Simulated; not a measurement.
A 4-atom cell of ZnCdS2 (P-4m2) from a materials database, relaxed with r2SCAN. Space group P-4m2 (No. 115), tetragonal; a = 3.957 Å, c = 5.701 Å in the conventional setting, 22.32 Å³ an atom. Around Zn lie 4 S at 2.35 Å; around Cd lie 4 S at 2.53 Å; around S lie 2 Zn at 2.35 Å and 2 Cd at 2.53 Å.

3 runs of the program on this cell differ in the functional (and in the settings that go with it). Levels are in eV from each run's valence top; v1 is the last filled band, c1 the first empty one.

Run A, mean stress -3.9 GPa (compression positive):
```
point     v5     v3     v1    c1    c2    c3
    Γ  -2.11  -0.18   0.00  1.18  3.38  3.99
    X  -3.61  -2.15  -0.63  4.04  4.42  5.72
    M  -3.94  -2.08  -1.96  3.21  3.21  3.64
    Z  -2.59  -1.45  -0.87  3.64  3.70  4.49
```

Run B, mean stress +0.6 GPa (compression positive):
```
point     v5     v3     v1    c1    c2    c3
    Γ  -2.24  -0.16   0.00  3.21  5.24  6.08
    X  -3.81  -2.27  -0.67  6.22  6.65  7.76
    M  -4.22  -2.18  -2.06  5.06  5.06  5.72
    Z  -2.68  -1.55  -0.91  5.71  5.75  6.52
```

Run C, mean stress 0.0 GPa (compression positive):
```
point     v5     v3     v1    c1    c2    c3
    Γ  -2.13  -0.17   0.00  1.93  3.91  4.60
    X  -3.52  -2.12  -0.63  4.73  5.13  6.35
    M  -3.86  -2.09  -1.97  3.75  3.75  4.28
    Z  -2.51  -1.46  -0.86  4.31  4.31  5.13
```

Question: Match the runs to LDA, r2SCAN, PBE0.

Answer: A is LDA, B is PBE0, C is r2SCAN. In order of the gap: LDA 1.18, r2SCAN 1.93, PBE0 3.21 eV. The stress vanishes for r2SCAN, which relaxed the cell.

The values are computed, spin-unpolarised, and not measurements.

The runs are scalar-relativistic, without spin-orbit coupling.

The program warns that its thresholds are loose for a hybrid's stress.

The meshes of the hybrids are coarse, so their gaps aren't converged to the digits shown.

Wall times with 4 atoms in the input: LDA single point, 9.2 s; PBE band structure, 16 s; r2SCAN single point, 21 s; PBE relaxation, 23 s; r2SCAN relaxation, 70 s; PBE0 single point, 2.6 min. They ran on 2 threads of Arm Neoverse N1. Launch command: `dft run input.yaml --threads 2 --pin off --max-ram 2211MiB --backend cpu --events-out ev --progress --plain --runs-dir out`. Each time covers all that its run computed. The hosts were shared, and the program was a development build.
